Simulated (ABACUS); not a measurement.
Set up this calculation in ABACUS 3.10.1, as the native input.

```
Task                                          : single point
Functional                                    : PBEsol
Potentials or basis                           : PseudoDojo NC SR 0.4.1 PBEsol standard
Cutoff                                        : 1143 eV
Density cutoff                                : 4572 eV
Basis                                         : plane waves
k mesh                                        : 7 × 7 × 7
Occupations                                   : fermi-dirac, width 0.05 eV
Spin                                          : no spin polarisation
Radial cutoff of the potentials (pseudo_rcut) : 7 bohr
SCF threshold on the density                  : 1e-08
Max SCF steps                                 : 100
Eigensolver                                   : dav
Mixing                                        : broyden
Mixing share                                  : 0.7
Symmetry key                                  : 1
Bands                                         : 20
```

The system is ScF3.

```xyz
4
Lattice="4.0125 0.0000 0.0000 0.0000 4.0125 0.0000 0.0000 0.0000 4.0125" Properties=species:S:1:pos:R:3 pbc="T T T"
Sc    0.0000    0.0000    0.0000
F     0.0000    0.0000    2.0062
F     0.0000    2.0062    0.0000
F     2.0062    0.0000    0.0000
```

These files were run (other wordings do the same):

INPUT

```
INPUT_PARAMETERS
suffix              ScF3
calculation         scf
basis_type          pw
pseudo_dir          ./
symmetry            1
dft_functional      pbesol
ecutwfc             84
pseudo_rcut         7
nspin               1
nbands              20
ks_solver           dav
smearing_method     fd
smearing_sigma      0.00367493
scf_thr             1e-08
scf_nmax            100
mixing_type         broyden
mixing_beta         0.7
cal_force           1
cal_stress          1
kpar                4
```

STRU

```
ATOMIC_SPECIES
Sc 44.9559 Sc.upf
F 18.9984 F.upf

LATTICE_CONSTANT
1.8897261246

LATTICE_VECTORS
4.0124500000 0.0000000000 0.0000000000
0.0000000000 4.0124500000 0.0000000000
0.0000000000 0.0000000000 4.0124500000

ATOMIC_POSITIONS
Direct

Sc
0.0
1
0.0000000000 0.0000000000 0.0000000000 1 1 1

F
0.0
3
0.0000000000 0.0000000000 0.5000000000 1 1 1
0.0000000000 0.5000000000 0.0000000000 1 1 1
0.5000000000 0.0000000000 0.0000000000 1 1 1
```

KPT

```
K_POINTS
0
Gamma
7 7 7 0 0 0
```

Potentials or basis: PseudoDojo NC SR 0.4.1 PBEsol standard, plane waves.

Run with:

```console
$ OMP_NUM_THREADS=1 mpirun -np 4 abacus > log
```

It gave:

```yaml
Pressure: 0.3 GPa
Band_gap_on_the_k_mesh: 6.35 eV, indirect (least direct gap 6.86 eV)
```

Caveat: an odd mesh through Γ misses points on the zone boundary, where band edges often lie.

Run time: 6.9 s on 4 MPI ranks on Intel(R) Xeon(R) 6975P-C (Granite Rapids), with other jobs on the host, peak memory 0.44 GiB a rank.
